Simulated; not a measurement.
**Sensitivity of the gradients in WS2 with nitrogen replacing S to the input**

Cell: a supercell of WS2 (space group P6_3/mmc) built from a structure deposited in the COD, with the ions relaxed around the defect (PBE).

```yaml
crystal:
  lattice:
    - [6.36000, 0.00000, 0.00000]
    - [-3.18000, 5.50792, 0.00000]
    - [0.00000, 0.00000, 12.50000]
  atoms:
    - { symbol: W, position: [0.16732, 0.33381, 0.25034] }
    - { symbol: W, position: [0.16734, 0.83382, 0.25092] }
    - { symbol: W, position: [0.66731, 0.33380, 0.25092] }
    - { symbol: W, position: [0.66731, 0.83382, 0.25092] }
    - { symbol: W, position: [0.32588, 0.17539, 0.74562] }
    - { symbol: W, position: [0.32589, 0.65086, 0.74562] }
    - { symbol: W, position: [0.85053, 0.17544, 0.74561] }
    - { symbol: W, position: [0.83410, 0.66723, 0.74442] }
    - { symbol: N, position: [0.16755, 0.33397, 0.66547] }
    - { symbol: S, position: [0.16951, 0.83493, 0.62062] }
    - { symbol: S, position: [0.66639, 0.33182, 0.62062] }
    - { symbol: S, position: [0.66639, 0.83492, 0.62062] }
    - { symbol: S, position: [0.33431, 0.16683, 0.12527] }
    - { symbol: S, position: [0.33431, 0.66778, 0.12527] }
    - { symbol: S, position: [0.83334, 0.16682, 0.12527] }
    - { symbol: S, position: [0.83399, 0.66715, 0.12531] }
    - { symbol: S, position: [0.16742, 0.33388, 0.88243] }
    - { symbol: S, position: [0.16943, 0.83490, 0.86846] }
    - { symbol: S, position: [0.66645, 0.33191, 0.86845] }
    - { symbol: S, position: [0.66645, 0.83490, 0.86845] }
    - { symbol: S, position: [0.33360, 0.16754, 0.37620] }
    - { symbol: S, position: [0.33360, 0.66636, 0.37620] }
    - { symbol: S, position: [0.83477, 0.16754, 0.37620] }
    - { symbol: S, position: [0.83399, 0.66715, 0.37633] }
```

Sites (sets of like atoms) are named by element and the number of their first atom in this list.

Reference run. Method: Kohn–Sham DFT, PBE, plane waves and PAW, scalar-relativistic, collinear spin, 420 eV cutoff, Γ-centred 4×4×2 k-points, Fermi–Dirac smearing 0.01 eV. Start moments as typed (μB): 1 on each N, none on the rest.

**Question.** The input is changed as follows: `total_charge`: not typed → 1; `hamiltonian.xc`: pbe → r2scan. What happens to V_zz (10²¹ V/m²) and η?

**Answer.** 

| site | atom | V_zz reference | η reference | V_zz changed | η changed |
| --- | --- | --- | --- | --- | --- |
| W1 | 1 | -17.29 | 0.00 | -15.25 | 0.00 |
| W2 | 2 | -17.23 | 0.00 | -15.43 | 0.00 |
| W5 | 5 | -17.23 | 0.04 | -15.44 | 0.34 |
| W7 | 7 | -17.18 | 0.03 | -15.40 | 0.34 |
| W8 | 8 | -15.63 | 0.00 | -16.56 | 0.00 |
| N | 9 | 0.85 | 0.00 | 2.04 | 0.00 |
| S10 | 10 | -3.96 | 0.24 | -4.32 | 0.27 |
| S13 | 13 | -4.54 | 0.00 | -4.08 | 0.01 |
| S16 | 16 | -4.54 | 0.00 | -4.09 | 0.00 |
| S19 | 19 | -4.93 | 0.48 | -5.02 | 0.48 |
| S21 | 21 | -4.58 | 0.01 | -4.24 | 0.00 |
| S24 | 24 | -4.26 | 0.00 | -3.96 | 0.00 |

The largest change of V_zz is on W1, from -17.29 to -15.25. The whole tensor moves most on W5, by 3.19 along its most changed direction. In per cent, |V_zz| changes by -12 to +6 on W, -10 to +9 on S (all sites that start above 2). Where |V_zz| stays above 0.1, η moves most on W7, from 0.03 to 0.34. The table leaves out 2 of the 14 sites, with |V_zz| up to 5.19; their tensors move by 0.30 at most along any direction. The statements above cover all sites. The cutoff that the program takes moves with it, from 420 to 500 eV. The changed cell holds a charge of +1 on a uniform background, so it isn't the same centre. At these positions, which the reference run relaxed to, the changed run has forces up to 0.6 eV/Å, so its atoms aren't at their own equilibrium. The absolute magnetisation of the cell goes from 0.0 to 0.1 μB. New warnings: stability check not made.

On the reference run: The defect repeats with the cell of 24 atoms, so it feels its images: sites between two images don't show the values beside a lone defect, and zeros or small values of η there can come from the images' arrangement. S and W carry a gradient in the pure host already, so the values there aren't the defect's effect alone. The centre was started off its lattice site, so that it could distort. The defect cell has no gap above 0.1 eV on its mesh, so the values can hang on the smearing and the k-mesh. Without spin–orbit coupling the gradients at and beside W can be off by some per cent, at some sites by more. The start moments die out, and the run ends without spin.

Time and hardware: of two timed runs behind this (inputs of 24 atoms), the shorter took 6.2 min of wall time and the longer 9.9 min, on 4 threads of Arm Neoverse V1. Launch command: `dft run input.yaml --threads 4 --pin off --max-ram 8192MiB --backend cpu --events-out ev --progress --plain --runs-dir out`. The machines were shared, so the times are rough. The program was a development build.
